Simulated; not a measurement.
# CuO: the effect of strain

CuO:

```xyz
4
Lattice="0.0000 -2.1166 -2.0319 -2.1166 0.0000 -2.0319 2.1166 2.1166 -4.0638" Properties=species:S:1:pos:R:3 pbc="T T T"
Cu    0.0233   -0.0336   -3.9762
Cu    0.0233    2.0829   -6.0081
O    -0.0233    0.0336   -6.1833
O    -0.0233    0.0336   -2.1195
```

The cell comes from a database or a generator and needn't be the stable form of this composition.

The cell isn't the ideal one: all O atoms moved 0.2 Å in one direction.

Alike in all runs:

| Item | Value |
| --- | --- |
| Program | unnamed code |
| Task | relaxation of the atoms |
| Functional | PBE |
| Potentials or basis | built-in PAW |
| Cutoff | 420 eV (not typed: the program's choice for these potentials) |
| k mesh | 9 × 9 × 5 |
| Occupations | fermi-dirac, width 0.05 eV |
| Spin | no spin polarisation |
| Kind of strain | uniaxial |

Each run relaxes the cell or the atoms first.

```csv
strain,pressure (GPa)
-0.04,10.1
-0.02,5.4
-0.01,3.3
0,?
0.01,-0.4
0.02,-2.0
0.04,-4.8
```

Question: What does the run with strain 0 give?

Answer: Pressure 1.4 GPa.

Worked out: A parabola through the other rows of the pressure, of slope -186 GPa per unit of strain there, gives 1.4 GPa, against the run's 1.4.

Caveats: the run has no spin polarisation; the thresholds are loose for stress.

Timing: 7 timed runs behind this (PBE relaxation; inputs of 4 atoms) took 48 to 74 s of wall time each (median 52 s), on 2 threads of Intel Xeon Platinum 8259CL (Skylake/Cascade Lake). Launch command: `dft run input.yaml --threads 2 --pin off --max-ram 5632MiB --backend cpu --events-out ev --progress --plain --runs-dir out`. The hosts were shared, and the program was a development build.
